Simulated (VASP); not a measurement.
Write the native input for VASP 6.6.1 that does the following.

- Task: relaxation of the atoms
- Functional: PBE
- Potentials or basis: VASP PAW PBE potentials, release 64 (Te, Bi_d, Se)
- Cutoff: 520 eV
- k mesh: 7 × 7 × 1
- Occupations: gaussian, width 0.05 eV
- Spin: no spin polarisation
- Dipole correction: yes
- Atoms held fixed (from 0): [0, 4, 8, 5, 1]
- Further INCAR settings: ALGO = Fast; EDIFF = 1e-07; IBRION = 2; EDIFFG = -0.005; NSW = 40

The structure of Bi2Te2Se lies in POSCAR:

```
Bi2Te2Se
1.0
    4.3219375235      0.0000000000      0.0000000000
   -2.1609687617      3.7429076889      0.0000000000
    0.0000000000      0.0000000000     32.8094743886
Te Bi Se
4 4 2
Selective dynamics
Direct
    0.0000000000      0.0000000000      0.2285925069  F F F
    0.3333333333      0.6666666667      0.4487698571  F F F
    0.6666666667      0.3333333333      0.5512301429  T T T
    0.0000000000      0.0000000000      0.7714074931  T T T
    0.3333333333      0.6666666667      0.2821667735  F F F
    0.0000000000      0.0000000000      0.3951955905  F F F
    0.0000000000      0.0000000000      0.6048044095  T T T
    0.6666666667      0.3333333333      0.7178332265  T T T
    0.6666666667      0.3333333333      0.3386811820  F F F
    0.3333333333      0.6666666667      0.6613188180  T T T
```

The cell isn't the ideal one: the (0 0 1) slab of Bi2Te2Se, cut from the database cell, not relaxed.

These files were run (other wordings do the same):

INCAR

```
PREC = Accurate
ENCUT = 520
EDIFF = 1E-7
ISMEAR = 0
SIGMA = 0.05
LREAL = F
LASPH = T
NELM = 100
ALGO = Fast
ISIF = 2
LWAVE = F
LCHARG = F
LDIPOL = T
IDIPOL = 3
DIPOL = 0.5 0.5 0.500
GGA = PE
IBRION = 2
NSW = 40
EDIFFG = -0.005
```

KPOINTS

```
Automatic mesh
0
Gamma
  7 7 1
```

Potentials or basis: VASP PAW PBE potentials, release 64 (Te, Bi_d, Se).

Launch:

```bash
$ cat potpaw_PBE.64/Te/POTCAR potpaw_PBE.64/Bi_d/POTCAR potpaw_PBE.64/Se/POTCAR > POTCAR
$ mpirun -np 1 vasp_std > vasp.out
```

It gave:

```
Energy gained by relaxing : 0.5 meV/atom
Ionic steps               : 9
Band gap on the k mesh    : 0.73 eV, direct
```

Caveat: spin-orbit coupling is left out, which as a rule narrows the gap of such compounds by several tenths of an eV; without dispersion, layers of such crystals drift apart on relaxing, which shifts levels and gaps.

Run time: 33 min on 1 thread of Intel(R) Xeon(R) Platinum 8488C (Sapphire Rapids), with other jobs on the host, peak memory 0.72 GiB.
